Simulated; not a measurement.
# Ca3Al2N4: Ca-43 NMR of the central transition

Cell: a Materials Project structure (computed, not necessarily an observed phase), taken as it stands.

Space group C2/c (No. 15); a = 10.5869, b = 8.2366, c = 5.4964 Å, β = 92.13°.

```
site  Wyckoff  site symmetry       x       y       z
 Ca1       8f              1  0.3841  0.3624  0.4549
 Ca3       4e              2  0.5000  0.8986  0.2500
  Al       8f              1  0.2954  0.1189  0.0877
 N11       8f              1  0.3773  0.3190  0.9801
 N12       8f              1  0.3367  0.9269  0.9177
```

One atom of each set is listed; the run and its k-mesh use a cell of 18 atoms with edges of 6.71, 6.71, 5.50 Å.

The numbers come from a DFT calculation (PBE, plane waves and PAW, scalar-relativistic, 420 eV cutoff, Γ-centred 5×5×5 k-points, Fermi–Dirac smearing 0.02 eV).

Ca-43 has I = 7/2 and Q = -40.80 mb (Pyykkö 2018); at 18.8 T its Larmor frequency is ν₀ = 53.9 MHz. Only the quadrupole interaction is simulated: positions count from each site's isotropic chemical shift, and J coupling is left out, as are shift anisotropy and dipolar coupling, which fast spinning averages.

Simulated pattern of one Ca site (fast magic-angle spinning, Gaussian broadening 0.03 kHz):

(offset (kHz), height): (-1.343, 0), (-1.285, 4), (-1.228, 8), (-1.170, 8), (-1.113, 9), (-1.055, 9), (-0.997, 9), (-0.940, 19), (-0.882, 39), (-0.824, 47), (-0.767, 68), (-0.709, 93), (-0.652, 68), (-0.594, 62), (-0.536, 60), (-0.479, 61), (-0.421, 66), (-0.364, 80), (-0.306, 100), (-0.248, 72), (-0.191, 59), (-0.133, 52), (-0.075, 17), (-0.018, 0)

Question: Which |C_Q| and η does the pattern imply?

Answer: The pattern spans 1.21 kHz before broadening and its centre of gravity is at -0.524 kHz, which fixes P_Q; the places of the horns and steps fix η. That gives P_Q = 3.33 MHz, |C_Q| = 3.28 MHz and η = 0.32, the values that the calculation gives site Ca1 (6 N at 2.44–2.91 Å; also 1 Al at 2.84 Å, 1 Ca at 2.93 Å). The other sites have |C_Q| = 2.97 MHz. The sign of C_Q can't be read from the pattern.

The largest force is 0.3 eV/Å, so the atoms aren't at the calculated equilibrium and relaxing them would move these values.

A run of the calculation behind this (18 atoms in its input) took 49 s of wall time on one thread of Intel Xeon Platinum 8375C (Ice Lake). Launch command: `dft run input.yaml --threads 1 --pin off --max-ram 2560MiB --backend cpu --events-out ev --progress --plain --runs-dir out`. The host was shared with other jobs. The program was a development build.
